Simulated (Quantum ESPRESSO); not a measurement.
A run of Quantum ESPRESSO 7.5:

Contents of pw.in:

```
&CONTROL
  calculation = 'vc-relax'
  prefix = 'pwscf'
  outdir = './tmp'
  pseudo_dir = './pseudo'
  tprnfor = .true.
  tstress = .true.
  disk_io = 'low'
  nstep = 40
  forc_conv_thr = 0.0004
  etot_conv_thr = 1d-05
/
&SYSTEM
  ibrav = 0
  celldm(1) = 8
  nat = 2
  ntyp = 2
  ecutwfc = 45
  ecutrho = 360
  nbnd = 19
  occupations = 'smearing'
  smearing = 'fd'
  degauss = 0.00367493
  nspin = 2
  starting_magnetization(1) = 0.2143
  starting_magnetization(2) = 0
/
&ELECTRONS
  conv_thr = 4d-10
  electron_maxstep = 120
  mixing_beta = 0.3
/
&IONS
  ion_dynamics = 'bfgs'
/
&CELL
  cell_dynamics = 'bfgs'
  press = 0
  press_conv_thr = 0.3
/
ATOMIC_SPECIES
Cr    51.9961 cr_pbesol_v1.5.uspp.F.UPF
N     14.0070 n_pbesol_v1.2.uspp.F.UPF
CELL_PARAMETERS alat
  0.6311178968622   0.0000000000000   0.0000000000000
 -0.3155589484429   0.5465641314777   0.0000000000000
  0.0000000000000   0.0000000000000   0.6091870140249
ATOMIC_POSITIONS crystal
Cr     0.6666666667    0.3333333333    0.5000000000
N      0.3333333333    0.6666666667    0.0000000000
K_POINTS automatic
11 11 10 0 0 0
```

Potentials or basis: GBRV 1.5 PBEsol.

Launch:

```bash
$ OMP_NUM_THREADS=1 mpirun -n 2 pw.x -nk 2 -in pw.in > pw.out
```

Hardware: 2 MPI ranks on Intel(R) Xeon(R) Platinum 8488C (Sapphire Rapids), on a shared host.

Problem. How long does it take, and how much memory?

Solution. Wall time 81 s on 2 MPI ranks on Intel(R) Xeon(R) Platinum 8488C (Sapphire Rapids), on a shared host, peak memory 0.18 GiB a rank. Counts: scf iterations 61, k pools 2, bands 19, ion steps 5, k points 96, g dense 12425.
